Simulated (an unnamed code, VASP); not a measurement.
**One calculation of P, two programs**

```
P
1.0
     4.27290    0.00000    0.00000
     0.00000    4.27290    0.00000
     0.00000    0.00000    4.37800
P
1
Cartesian
  0.0000 0.0000 0.0000
```

This isn't the form of P at room conditions, which is orthorhombic.

Alike in both runs: task relaxation of cell and atoms; functional PBEsol; k mesh 10 × 10 × 10; occupations gaussian, width 0.1 eV; no spin polarisation.

|  | VASP | unnamed code |
| --- | --- | --- |
| version | VASP 6.6.1 | unnamed code |
| potentials or method | VASP PAW PBE potentials, release 64 (P) | scalar-relativistic, plane waves, PAW |
| plane-wave cutoff (eV) | 600 | 420 |
| valence electrons in the cell | 5 | 5 |

```tsv
	VASP	unnamed code	unnamed code less VASP
gap on the k mesh at the Fermi level, each at its own relaxed structure (eV)	none	none	-
relaxed volume (Å³/atom)	14.18	14.17	-0.012
relaxed cell length with the largest relative difference (Å)	2.420	2.420	-0.0008
energy change over the relaxation (meV/atom)	-4614	-4620	-6.1
```

A gap of «none» marks a metal or a gap that the smearing closes.

Caveats: the volume moved by over 15 % (VASP); the PAW data sets were made with another functional, which shifts forces and pressure a little (VASP); the volume moved by -82 % from the deposited cell, more than functionals usually miss.

Cost of the runs:

- unnamed code: 19 s of wall time on 4 threads of an Arm Neoverse V1, started by `dft run input.yaml --threads 4 --pin off --max-ram 10240MiB --backend cpu --events-out ev --progress --plain --runs-dir out`.

Each time is that of a single run on a shared host, so it is rough. The unnamed code's time covers its whole relaxation, of 15 steps. The unnamed code was a development build.
